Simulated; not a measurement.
**TiNi under changes of volume**

One of the cells (13.684 Å³/atom); the others are scaled copies at fixed shape and fractional positions:

```
Ni Ti
1.0
     2.88370    0.00000    0.00000
     0.00000    4.10620    0.00000
    -0.64457    0.00000    4.62268
Ni Ti
2 2
Direct
  0.03870 0.75000 0.17480
  0.96130 0.25000 0.82520
  0.58870 0.25000 0.28160
  0.41130 0.75000 0.71840
```

```yaml
Program: an electronic-structure code
Functional: LDA
Potentials_or_basis: all-electron LAPW, scalar-relativistic
Cutoff: 273 eV (chosen from the basis error)
Basis_error_allowed: 0.002 eV/atom
k_mesh: 9 × 7 × 6
Occupations: fermi-dirac, width 0.05 eV
Spin: collinear spin, ferromagnetic start
Starting_moments: "[1.0, 1.0, 1.0, 1.0] μB"
```

| volume (Å³/atom) | energy over the lowest point (meV/atom) | pressure (GPa) | largest force (eV/Å) |
| --- | --- | --- | --- |
| 12.863 | 0.00 | -1.3 | 0.140 |
| 13.137 | 5.43 | -5.0 | 0.116 |
| 13.411 | ? | ? | ? |
| 13.684 | 33.73 | -11.3 | 0.185 |
| 13.958 | 55.40 | -14.0 | 0.216 |
| 14.232 | 81.37 | -16.3 | 0.243 |
| 14.505 | 111.16 | -18.4 | 0.286 |

Q: What does the run at 13.411 Å³/atom give?

A: Energy over the lowest point 16.88 meV/atom; pressure -8.3 GPa; largest force 0.152 eV/Å.

Worked out: A Birch-Murnaghan fit of order 3 (a polynomial in V^(-2/3)) to the other rows has its minimum at 12.77 Å³/atom, just outside them, with B0 = V·E''(V) = 190 GPa and B' = 4.2 at fixed shape and positions, which overstates the stiffness. It gives 16.92 meV/atom at 13.411 Å³/atom, against the run's 16.88, and -dE/dV = -8.3 GPa, against -8.3.

Energies are extrapolated to zero smearing.

Caveats: the starting moments weren't kept.

Time and hardware: 7 timed runs behind this (LDA single point; inputs of 4 atoms) took 45 to 58 s of wall time each (median 47 s), on 4 threads of Intel Xeon Platinum 8375C (Ice Lake). Launch command: `dft run input.yaml --threads 4 --pin off --max-ram 12288MiB --backend cpu --events-out ev --progress --plain --runs-dir out`. The hosts were shared with other jobs. The program was a development build.
